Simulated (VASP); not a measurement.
Crystal: TiNCl.

```
Ti N Cl
1.0
     3.25690    0.00000    0.00000
     0.00000    3.93890    0.00000
     0.00000    0.00000    7.78864
Ti N Cl
2 2 2
Direct
  0.00000 0.50000 0.09884
  0.50000 0.00000 0.90116
  0.50000 0.50000 0.95028
  0.00000 0.00000 0.04972
  0.50000 0.50000 0.33394
  0.00000 0.00000 0.66606
```

Base run:

| Quantity | Value |
| --- | --- |
| Program | VASP 6.6.1 |
| Functional | PBE0 |
| Potentials or basis | VASP PAW PBE potentials, release 64 (Ti_sv, N, Cl) |
| Cutoff | 520 eV |
| k mesh | 6 × 4 × 2 |
| Occupations | gaussian, width 0.03 eV |
| Spin | no spin polarisation |

Its results: band gap on the k mesh 2.26 eV, direct; pressure -1.5 GPa; largest force 0.236 eV/Å.

**Question.** The run is repeated on the same cell with these changes: functional from PBE0 to HSE06. What comes out?

**Answer.** Band gap on the k mesh 1.60 eV, direct; pressure -1.4 GPa; largest force 0.240 eV/Å.

Caveats: the PAW data sets were made with another functional, which shifts forces and pressure a little.

Wall time of the runs with 6 atoms in the input: PBE0 band structure, 18 min; HSE06 band structure, 20 min. They ran on 4 MPI ranks of AMD EPYC 9R45 (Zen 5). Launch command: `mpirun -np 4 vasp_std > vasp.out`. Each time covers all that its run computed. The hosts were shared with other jobs, which can slow a run.
